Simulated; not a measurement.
## HfPt: 20 steps of 2.0 fs from 300 K

Theory: DFT, PBE, all-electron LAPW, scalar-relativistic.

Command: `dft run input.yaml --threads 2 --pin off --max-ram 4096MiB --backend cpu --events-out ev --progress --plain --runs-dir out` The run took 48 min on 2 threads of Arm Neoverse V2, with other jobs on the host, peak memory 1.1 GiB.

```yaml
crystal:
  lattice:
    - [6.659556, 0.0, 0.0]
    - [0.0, 3.329778, 0.0]
    - [0.0, 0.0, 3.329778]
  atoms:
    - { symbol: Hf, position: [0.0, 0.0, 0.0] }
    - { symbol: Hf, position: [0.5, 0.0, 0.0] }
    - { symbol: Pt, position: [0.25, 0.5, 0.5] }
    - { symbol: Pt, position: [0.75, 0.5, 0.5] }
kpoints:
  mp_grid: { grid: [3, 6, 6] }
scf:
  occupations: { method: fermi_dirac, width: 0.08 }
hamiltonian:
  xc: pbe
  pseudopotentials: { kind: all_electron, lapw: { basis_error: 0.001 } }
output:
  forces: true
  stress: true
md:
  timestep: 2.0
  n_steps: 20
  ensemble: nvt_langevin
  temperature: 300
  initial_velocities: maxwell_boltzmann
  seed: 622026
```

No spin–orbit coupling, which matters for the heavy atoms here.

The cell is the one relaxed in the Materials Project (mp-11455); entries there can be hypothetical.

Each frame lists Cartesian positions (Å) and forces (eV/Å). Free energies count from the first step, -1822418.8950 eV.

Step 0 (t = 0.0 fs): E = 0.0 meV, T = 225 K

```
Hf    0.0000    0.0000    0.0000     0.000   0.000   0.000
Hf    3.3298    0.0000    0.0000     0.000   0.000   0.000
Pt    1.6649    1.6649    1.6649     0.000   0.000   0.000
Pt    4.9947    1.6649    1.6649     0.000   0.000   0.000
```

Step 1 (t = 2.0 fs): E = +0.2 meV, T = 195 K

```
Hf    0.0044    0.0027    0.0006    -0.052  -0.013  -0.005
Hf    3.3268   -0.0009    0.0016     0.045   0.002  -0.010
Pt    1.6652    1.6635    1.6646     0.003   0.006   0.007
Pt    4.9936    1.6648    1.6629     0.005   0.005   0.008
```

Step 2 (t = 4.0 fs): E = +0.9 meV, T = 203 K

```
Hf    0.0090    0.0056    0.0009    -0.102  -0.027  -0.009
Hf    3.3245   -0.0016    0.0029     0.086   0.002  -0.018
Pt    1.6657    1.6621    1.6644     0.006   0.014   0.012
Pt    4.9931    1.6644    1.6610     0.009   0.011   0.015
```

Step 3 (t = 6.0 fs): E = +1.9 meV, T = 233 K

```
Hf    0.0137    0.0089    0.0009    -0.151  -0.044  -0.011
Hf    3.3223   -0.0019    0.0046     0.128   0.001  -0.027
Pt    1.6662    1.6603    1.6642     0.010   0.024   0.017
Pt    4.9927    1.6636    1.6594     0.013   0.019   0.022
```

Step 4 (t = 8.0 fs): E = +3.4 meV, T = 234 K

```
Hf    0.0186    0.0121    0.0002    -0.203  -0.060  -0.011
Hf    3.3201   -0.0023    0.0064     0.171   0.000  -0.038
Pt    1.6667    1.6582    1.6639     0.015   0.034   0.022
Pt    4.9921    1.6635    1.6578     0.018   0.026   0.028
```

Step 5 (t = 10.0 fs): E = +5.3 meV, T = 235 K

```
Hf    0.0236    0.0149   -0.0007    -0.253  -0.074  -0.012
Hf    3.3185   -0.0029    0.0084     0.207   0.000  -0.051
Pt    1.6670    1.6561    1.6631     0.021   0.043   0.027
Pt    4.9913    1.6636    1.6557     0.024   0.031   0.035
```

Step 6 (t = 12.0 fs): E = +7.4 meV, T = 188 K

```
Hf    0.0280    0.0175   -0.0016    -0.297  -0.087  -0.012
Hf    3.3172   -0.0035    0.0110     0.239  -0.001  -0.066
Pt    1.6672    1.6540    1.6619     0.027   0.052   0.035
Pt    4.9906    1.6635    1.6539     0.031   0.036   0.043
```

Step 7 (t = 14.0 fs): E = +9.6 meV, T = 193 K

```
Hf    0.0319    0.0200   -0.0022    -0.336  -0.100  -0.014
Hf    3.3160   -0.0038    0.0135     0.268  -0.003  -0.081
Pt    1.6674    1.6515    1.6605     0.032   0.062   0.044
Pt    4.9901    1.6639    1.6522     0.036   0.041   0.051
```

Step 8 (t = 16.0 fs): E = +12.1 meV, T = 207 K

```
Hf    0.0356    0.0227   -0.0025    -0.374  -0.113  -0.017
Hf    3.3148   -0.0046    0.0160     0.296  -0.001  -0.097
Pt    1.6679    1.6490    1.6591     0.037   0.071   0.053
Pt    4.9894    1.6649    1.6502     0.041   0.044   0.061
```

Step 9 (t = 18.0 fs): E = +14.9 meV, T = 234 K

```
Hf    0.0392    0.0256   -0.0030    -0.411  -0.126  -0.019
Hf    3.3132   -0.0058    0.0184     0.327   0.002  -0.112
Pt    1.6691    1.6466    1.6577     0.039   0.078   0.062
Pt    4.9885    1.6663    1.6484     0.045   0.046   0.069
```

Step 10 (t = 20.0 fs): E = +18.0 meV, T = 258 K

```
Hf    0.0427    0.0286   -0.0033    -0.448  -0.139  -0.022
Hf    3.3113   -0.0070    0.0208     0.363   0.007  -0.127
Pt    1.6710    1.6438    1.6562     0.038   0.086   0.071
Pt    4.9879    1.6685    1.6472     0.047   0.046   0.077
```

Step 11 (t = 22.0 fs): E = +21.5 meV, T = 258 K

```
Hf    0.0462    0.0314   -0.0029    -0.486  -0.152  -0.026
Hf    3.3090   -0.0083    0.0228     0.403   0.010  -0.138
Pt    1.6729    1.6403    1.6547     0.036   0.096   0.081
Pt    4.9880    1.6707    1.6466     0.047   0.046   0.083
```

Step 12 (t = 24.0 fs): E = +25.1 meV, T = 241 K

```
Hf    0.0492    0.0345   -0.0022    -0.520  -0.167  -0.031
Hf    3.3069   -0.0091    0.0245     0.440   0.011  -0.148
Pt    1.6740    1.6366    1.6530     0.035   0.107   0.090
Pt    4.9890    1.6731    1.6463     0.045   0.048   0.089
```

Step 13 (t = 26.0 fs):

```
Hf    0.0518    0.0378   -0.0016
Hf    3.3051   -0.0093    0.0269
Pt    1.6750    1.6327    1.6512
Pt    4.9900    1.6757    1.6458
```

Step 14 (t = 28.0 fs): E = +32.9 meV, T = 328 K

```
Hf    0.0546    0.0417   -0.0009    -0.578  -0.200  -0.043
Hf    3.3035   -0.0091    0.0298     0.502   0.007  -0.178
Pt    1.6762    1.6284    1.6493     0.034   0.137   0.114
Pt    4.9907    1.6781    1.6448     0.042   0.056   0.106
```

Step 15 (t = 30.0 fs): E = +37.2 meV, T = 283 K

```
Hf    0.0570    0.0456    0.0001    -0.604  -0.219  -0.050
Hf    3.3023   -0.0086    0.0326     0.529   0.001  -0.193
Pt    1.6776    1.6238    1.6477     0.034   0.155   0.128
Pt    4.9914    1.6803    1.6436     0.042   0.062   0.116
```

Step 16 (t = 32.0 fs): E = +41.5 meV, T = 310 K

```
Hf    0.0591    0.0489    0.0014    -0.626  -0.235  -0.060
Hf    3.3011   -0.0079    0.0348     0.555  -0.006  -0.208
Pt    1.6792    1.6189    1.6457     0.032   0.173   0.142
Pt    4.9924    1.6826    1.6422     0.039   0.068   0.126
```

Step 17 (t = 34.0 fs): E = +45.5 meV, T = 273 K

```
Hf    0.0609    0.0517    0.0019    -0.645  -0.249  -0.067
Hf    3.2998   -0.0070    0.0368     0.582  -0.014  -0.222
Pt    1.6812    1.6141    1.6431     0.027   0.190   0.155
Pt    4.9940    1.6851    1.6413     0.035   0.073   0.134
```

Step 18 (t = 36.0 fs): E = +49.0 meV, T = 213 K

```
Hf    0.0621    0.0538    0.0014    -0.658  -0.261  -0.070
Hf    3.2987   -0.0062    0.0383     0.606  -0.022  -0.234
Pt    1.6831    1.6094    1.6407     0.021   0.206   0.166
Pt    4.9957    1.6872    1.6409     0.031   0.077   0.139
```

Step 19 (t = 38.0 fs): E = +52.4 meV, T = 259 K

```
Hf    0.0633    0.0554    0.0006    -0.671  -0.272  -0.072
Hf    3.2977   -0.0052    0.0396     0.628  -0.032  -0.245
Pt    1.6849    1.6044    1.6385     0.016   0.222   0.175
Pt    4.9973    1.6892    1.6403     0.027   0.082   0.143
```

Step 20 (t = 40.0 fs): E = +56.1 meV, T = 289 K

```
Hf    0.0649    0.0570    0.0002    -0.685  -0.283  -0.077
Hf    3.2972   -0.0036    0.0410     0.650  -0.045  -0.257
Pt    1.6866    1.5991    1.6360     0.012   0.240   0.186
Pt    4.9993    1.6915    1.6394     0.023   0.087   0.148
```

(1) Give the energy and forces of step 13.

(2) What is the mean temperature over the last 11 frames?

Results:

(1) E = +28.7 meV, T = 276 K
```
Hf    0.0518    0.0378   -0.0016    -0.548  -0.182  -0.037
Hf    3.3051   -0.0093    0.0269     0.471   0.010  -0.162
Pt    1.6750    1.6327    1.6512     0.034   0.120   0.101
Pt    4.9900    1.6757    1.6458     0.043   0.051   0.097
```

(2) 272 K; so short a run of so small a cell isn't equilibrated.
